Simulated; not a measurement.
## Ti (P6_3/mmc), an elastic constant from a strain scan

These are results of DFT PBEsol, scalar-relativistic, plane waves, PAW, not measurements. Settings: plane waves to 420 eV, k-mesh 24×24×14 (Γ-centred), Gaussian smearing 0.15 eV. No spin polarisation. Energies are free energies at this smearing, counted from the undisturbed cell; pressure is positive in compression.

The undisturbed cell (relaxed at this level):

```
CELL_PARAMETERS angstrom
2.90044 0.00000 0.00000
-1.45022 2.51185 0.00000
0.00000 0.00000 4.59099
ATOMIC_POSITIONS crystal
Ti 0.33333 0.66667 0.25000
Ti 0.66667 0.33333 0.75000
```

The cell is strained by ε times the Voigt pattern (1, -1, 0, 0, 0, 0) (xx, yy, zz, yz, xz, xy; engineering shear) with fractional coordinates fixed. The cell holds 2 atoms in V0 = 33.45 Å³. The stress column is τ = (1/V0) dE/dε, got from the stress tensor σ (compression positive) at each point as −det(1 + εP) σ : P(1 + εP)⁻¹, with P the pattern as a tensor.

| ε | ΔE (meV/atom) | τ (GPa) |
| --- | --- | --- |
| -0.0200 | 5.585 | -5.346 |
| -0.0150 | 3.141 | -4.016 |
| -0.0100 | 1.395 | -2.676 |
| -0.0050 | 0.348 | -1.335 |
| 0.0000 | 0.000 | 0.000 |
| 0.0050 | 0.345 | 1.319 |
| 0.0100 | 1.373 | 2.614 |
| 0.0150 | 3.068 | 3.875 |
| 0.0175 | 4.159 | 4.490 |
| 0.0200 | ? | ? |

**Question.** Which combination of elastic constants does this scan measure, and how large is it?

**Answer.** For small ε, τ = τ0 + Kε with K = pᵀCp, which for this pattern is C11 + C22 − 2 C12 in the Cartesian frame shown. The parabola through τ at ε = -0.0050, 0 and 0.0050 has slope K = 265 GPa at zero. The energies per cell, E = NΔE, of the same two points give K = 2[E(ε₊)/ε₊ − E(ε₋)/ε₋]/[(ε₊ − ε₋)V0] = 266 GPa, in agreement. These are clamped-ion values.

**Question.** Predict the withheld row at ε = 0.0200 from the harmonic law, and compare.

**Answer.** ΔE = V0(τ0 ε + Kε²/2)/N = 5.541 meV/atom and τ = 5.31 GPa. The calculation gives 5.410 meV/atom and 5.09 GPa, a miss of 2.4 % of the harmonic energy, so the harmonic law still holds here.

Forces appear on the atoms along this scan, and letting them relax would lower the energy and soften the response. In a metal these slopes depend on the k mesh and the smearing.

Cost: 10 runs of about 3 core-minutes in all, on Intel Xeon 6975P-C (Granite Rapids) (shared hosts).